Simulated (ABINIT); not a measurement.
# AlAs (P1) in ABINIT: convergence with pawecutdg

Aim: find how far pawecutdg must go before the results for AlAs settle, at LDA. This setting moves, with any that are tied to it; all else stays.

Program: ABINIT 10.8.3 (patched build). These are calculated values, not measurements. Logs are shortened: lines on timing, memory, paths and dates and some standing lists are left out, and cuts for length are marked. The log counts tension as positive stress, the text compression.

## Step 1: The cell of the first run

The typed cell holds 2 atoms: a = 4.003 Å, b = 4.003 Å, c = 4.003 Å, α = 60.00°, β = 60.00°, γ = 60.00°.

The cell isn't the ideal one: atoms moved at random, drawn with an rms of 0.05 Å.

## Step 2: With pawecutdg 15 Ha

run.abi

```
pp_dirpath "./"
pseudos "As.LDA_PW-JTH.xml, Al.LDA_PW-JTH.xml"

acell 3*1.0
rprim
     0.0000000000     5.3486808231     5.3486808231
     5.3486808231     0.0000000000     5.3486808231
     5.3486808231     5.3486808231     0.0000000000
ntypat 2
znucl 33 13
natom 2
typat 1 2
xcart
     7.9667424151     7.9425075423     8.0182769548
    -0.0307816581     0.0168162525    -0.0784811937
chkprim 0
chksymtnons 0
tolsym 1.0e-6

ecut 408.170794 eV
pawecutdg 15.0

kptopt 1
ngkpt 7 7 7
nshiftk 1
shiftk 0.0 0.0 0.0

ixc 7

nband 13
occopt 7
tsmear 0.05 eV

nstep 100
tolvrs 1.0e-9

iomode 3
prtwf 0
prtden 0
prteig 0
prtebands 0
enunit 1
```

Potentials or basis: JTH PAW LDA v2.0.

Run with:

```
$ abinit run.abi > log 2>&1
```

Run time: 0.14 s. Hardware: 1 thread of Arm Neoverse V1, shared host; peak memory 0.06 GiB.

The input was rejected before any iteration.

## Step 3: With pawecutdg 18

Changes to run.abi since step 2:

```diff
@@ -20,3 +20,3 @@
 ecut 408.170794 eV
-pawecutdg 15.0
+pawecutdg 18.0
```

Potentials or basis: JTH PAW LDA v2.0.

Run with:

```
$ abinit run.abi > log 2>&1
```

run.abo:

```text
.Version 10.8.3 of ABINIT
 Symmetries : space group P1 (#  1); Bravais aP (primitive triclinic)
================================================================================
 Values of the parameters that define the memory need of the present run
     intxc =       0    ionmov =       0      iscf =      17    lmnmax =      18
     lnmax =       6     mgfft =      30  mpssoang =       3    mqgrid =    3001
     natom =       2  nloc_mem =       2    nspden =       1   nspinor =       1
    nsppol =       1      nsym =       1    n1xccc =       1    ntypat =       2
    occopt =       7   xclevel =       1
       mpw =         869          nfft =       27000          nkpt =         172
 PAW method is used; the additional fine FFT grid is defined by:
   mgfftf=        30    nfftf =     27000
================================================================================
================================================================================

--------------------------------------------------------------------------------
------------- Echo of variables that govern the present computation ------------
--------------------------------------------------------------------------------
 -outvars: echo values of preprocessed input variables --------
            acell      1.0000000000E+00  1.0000000000E+00  1.0000000000E+00 Bohr
              amu      7.49215900E+01  2.69815390E+01
          chkprim           0
      chksymtnons           0
             ecut      1.50000000E+01 Hartree
           enunit           1
                       outvar_i_n : Printing only first  50 k-points.
              ixc           7
                       outvar_i_n : Printing only first  50 k-points.
         kptrlatt        7    0    0      0    7    0      0    0    7
          kptrlen      5.29492387E+01
            natom           2
            nband          13
            ngfft          30      30      30
          ngfftdg          30      30      30
             nkpt         172
            nstep         100
             nsym           1
[... 188 lines left out ...]
xc                  : -3.23391298816172E+00
Ewald energy        : -5.35143757383558E+01
psp_core            :  1.03099480994267E+00
local_psp           : -1.05335197940115E+02
PAW spherical_terms : -4.43096881839640E-01
internal            : -1.16297591368379E+02
'-kT*entropy'       : -3.63268194473461E-15
total_energy        : -1.16297591368379E+02
total_energy_eV     : -3.16461867820223E+03
...

--- !EnergyTermsDC
iteration_state     : {dtset: 1, }
comment             : '"Double-counting" decomposition of free energy'
band_energy         : -1.10225709911764E+01
Ewald energy        : -5.35143757383558E+01
psp_core            :  1.03099480994267E+00
xc_dc               : -3.96997631013308E+01
PAW spherical_terms : -1.30918752971970E+01
internal            : -1.16297590318117E+02
'-kT*entropy'       : -3.63268194473461E-15
total_energy_dc     : -1.16297590318117E+02
total_energy_dc_eV  : -3.16461864962315E+03
...

--- !EnergyTermsWithPAWCore
iteration_state     : {dtset: 1, }
comment             : 'Components of total free energy, including PAW core contributions'
Total energy        : -2.49990506140064E+03
Total energy DC     : -2.49990506035038E+03
Total energy (eV)   : -6.80258822040557E+04
Total energy DC (eV): -6.80258821754766E+04
...

 Cartesian components of stress tensor (hartree/bohr^3)
  sigma(1 1)=  4.03607204E-05  sigma(3 2)=  1.65057437E-05
  sigma(2 2)=  4.43406395E-05  sigma(3 1)=  4.66653827E-05
  sigma(3 3)=  4.15459786E-05  sigma(2 1)= -3.55992284E-05

-Cartesian components of stress tensor (GPa)         [Pressure= -1.2381E+00 GPa]
- sigma(1 1)=  1.18745339E+00  sigma(3 2)=  4.85615746E-01
- sigma(2 2)=  1.30454665E+00  sigma(3 1)=  1.37294296E+00
- sigma(3 3)=  1.22232489E+00  sigma(2 1)= -1.04736546E+00

== END DATASET(S) ==============================================================
================================================================================

 -outvars: echo values of variables after computation  --------
            acell      1.0000000000E+00  1.0000000000E+00  1.0000000000E+00 Bohr
           etotal     -1.1629759032E+02
            fcart      3.3585973953E-03  9.1116961232E-03 -7.1886978356E-03
                      -3.3585973953E-03 -9.1116961232E-03  7.1886978356E-03
            rprim      0.0000000000E+00  5.3486808231E+00  5.3486808231E+00
                       5.3486808231E+00  0.0000000000E+00  5.3486808231E+00
                       5.3486808231E+00  5.3486808231E+00  0.0000000000E+00
           strten      4.0360720367E-05  4.4340639480E-05  4.1545978612E-05
                       1.6505743712E-05  4.6665382672E-05 -3.5599228361E-05
           xangst      4.2158185283E+00  4.2029939860E+00  4.2430894323E+00
                      -1.6288951969E-02  8.8987775898E-03 -4.1530459162E-02
             xred      7.4729100000E-01  7.5182200000E-01  7.3765600001E-01
                      -2.8870000026E-03 -1.1785999994E-02  6.0310000011E-03
 Calculation completed.
```

Run time: 65 s. Hardware: 1 thread of Arm Neoverse V1, shared host; peak memory 0.13 GiB.

Results:

* Free energy: -3164.6186 eV
* Pressure: -1.2 GPa
* Largest force: 0.621 eV/Å
* Band gap on the k mesh: 1.29 eV, indirect (least direct gap 1.68 eV)
* Valence electrons inside the program's atomic spheres: As 12.79; Al 0.76

## Step 4: With pawecutdg 22.5

Changes to run.abi since step 3:

```diff
@@ -20,3 +20,3 @@
 ecut 408.170794 eV
-pawecutdg 18.0
+pawecutdg 22.5
```

Run with:

```
$ abinit run.abi > log 2>&1
```

Run time: 64 s. Hardware: 1 thread of Arm Neoverse V1, shared host; peak memory 0.14 GiB.

It converged, with:

```
Free energy                                           : -3164.6189 eV
Pressure                                              : -1.2 GPa
Largest force                                         : 0.626 eV/Å
Band gap on the k mesh                                : 1.29 eV, indirect (least direct gap 1.68 eV)
Valence electrons inside the program's atomic spheres : As 12.79; Al 0.76
```

## Step 5: With pawecutdg 27

Changes to run.abi since step 4:

```diff
@@ -20,3 +20,3 @@
 ecut 408.170794 eV
-pawecutdg 22.5
+pawecutdg 27.0
```

Run with:

```
$ abinit run.abi > log 2>&1
```

Run time: 64 s. Hardware: 1 thread of Arm Neoverse V1, shared host; peak memory 0.14 GiB.

The run converged. Its results:

```yaml
Free_energy: -3164.6189 eV
Pressure: -1.2 GPa
Largest_force: 0.626 eV/Å
Band_gap_on_the_k_mesh: 1.29 eV, indirect (least direct gap 1.68 eV)
Valence_electrons_inside_the_program's_atomic_spheres: As 12.79; Al 0.76
```

## Step 6: With pawecutdg 33

Changes to run.abi since step 5:

```diff
@@ -20,3 +20,3 @@
 ecut 408.170794 eV
-pawecutdg 27.0
+pawecutdg 33.0
```

Potentials or basis: JTH PAW LDA v2.0.

Run with:

```
$ abinit run.abi > log 2>&1
```

Run time: 64 s. Hardware: 1 thread of Arm Neoverse V1, shared host; peak memory 0.14 GiB.

The run converged. Its results:

* Free energy: -3164.6190 eV
* Pressure: -1.2 GPa
* Largest force: 0.628 eV/Å
* Band gap on the k mesh: 1.29 eV, indirect (least direct gap 1.68 eV)
* Valence electrons inside the program's atomic spheres: As 12.79; Al 0.76

## Step 7: With pawecutdg 40.5

Changes to run.abi since step 6:

```diff
@@ -20,3 +20,3 @@
 ecut 408.170794 eV
-pawecutdg 33.0
+pawecutdg 40.5
```

Run with:

```
$ abinit run.abi > log 2>&1
```

Wall time 65 s (1 thread of Arm Neoverse V1, shared host); peak memory 0.14 GiB.

The run converged. Its results:

* Free energy: -3164.6189 eV
* Pressure: -1.2 GPa
* Largest force: 0.627 eV/Å
* Band gap on the k mesh: 1.29 eV, indirect (least direct gap 1.68 eV)
* Valence electrons inside the program's atomic spheres: As 12.79; Al 0.76

## Step 8: With pawecutdg 49.5

Changes to run.abi since step 7:

```diff
@@ -20,3 +20,3 @@
 ecut 408.170794 eV
-pawecutdg 40.5
+pawecutdg 49.5
```

Run with:

```
$ abinit run.abi > log 2>&1
```

It took 68 s on 1 thread of Arm Neoverse V1, shared host; peak memory 0.15 GiB.

Results (log left out):

| Property | Result |
| --- | --- |
| Free energy | -3164.6189 eV |
| Pressure | -1.2 GPa |
| Largest force | 0.627 eV/Å |
| Band gap on the k mesh | 1.29 eV, indirect (least direct gap 1.68 eV) |
| Valence electrons inside the program's atomic spheres | As 12.79; Al 0.76 |

## Step 9: The series at a glance

| pawecutdg | energy less the tightest run, at zero smearing (meV/atom) | largest force (eV/Å) | SCF cycles | CPU time (s) | peak memory (GiB) |
| --- | --- | --- | --- | --- | --- |
| 15 Ha | refused | - | - | - | - |
| 18 | 0.13 | 0.621 | 10 | 65 | 0.13 |
| 22.5 | 0.01 | 0.626 | 10 | 64 | 0.14 |
| 27 | -0.01 | 0.626 | 10 | 64 | 0.14 |
| 33 | -0.03 | 0.628 | 10 | 64 | 0.14 |
| 40.5 | 0.00 | 0.627 | 10 | 65 | 0.14 |
| 49.5 | 0.00 | 0.627 | 10 | 68 | 0.15 |

Against the tightest run, the energy stays within 1 meV/atom from 18 on; the largest force stays within 0.005 eV/Å from 22.5 on. The tightest run that finished is the yardstick and may itself not be fully converged.

Caveats: an odd mesh through Γ misses points on the zone boundary, where band edges often lie.
